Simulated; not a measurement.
# Ti$_{3}$AlC$_{2}$: strain energy, fitted

Ti$_{3}$AlC$_{2}$, P6_3/mmc, a = 3.050 Å, c = 18.503 Å. The structure is a COD entry; whether it is the stable form wasn't checked. The program: PBEsol, PAW, 420 eV, Γ-centred 12×12×2 mesh on 12 atoms, Gaussian smearing 0.10 eV; no spin polarisation. Series: biaxial strain in the a-b plane, c and atoms relaxed; x is the strain in per cent. y is the free energy over the unstrained cell, V0 = 12.426 Å³/atom.

```
x (%) y (meV/atom)
 -2.0             ?
 -1.0          3.32
  0.0          0.00
  1.0          3.17
  2.0         12.44
```

**Question.** Fit y = c2 x² + c3 x³ to the other rows, turn c2 into a modulus, and predict the missing energy.

**Answer.** Least squares on the rows shown. y = 3.248 x² − 0.06915 x³. In eV per unit strain² c2 is 32.48; M is the biaxial modulus (E = M V0 ε²): 32.48 × 160.2 / (12.426) = 419 GPa. At x = -2.0 the fit asked for gives 13.55 meV/atom. The run gave 13.56 meV/atom, so the fit is 0.01 meV/atom too low, within twice the rms miss on the fitted rows (0.005 meV/atom). The form still works here, 33 % of the fitted range beyond its end.

Wall times with 12 atoms in the input, where recorded: PBEsol single point, 7.3 s on 2 threads of Arm Neoverse V2; PBEsol cell relaxation (4 runs), 41 to 73 s each on 2 threads of Intel Xeon Platinum 8375C (Ice Lake). The times give a sense of scale, and aren't a controlled comparison. The hosts were shared, so the times are rough. The program was a development build.
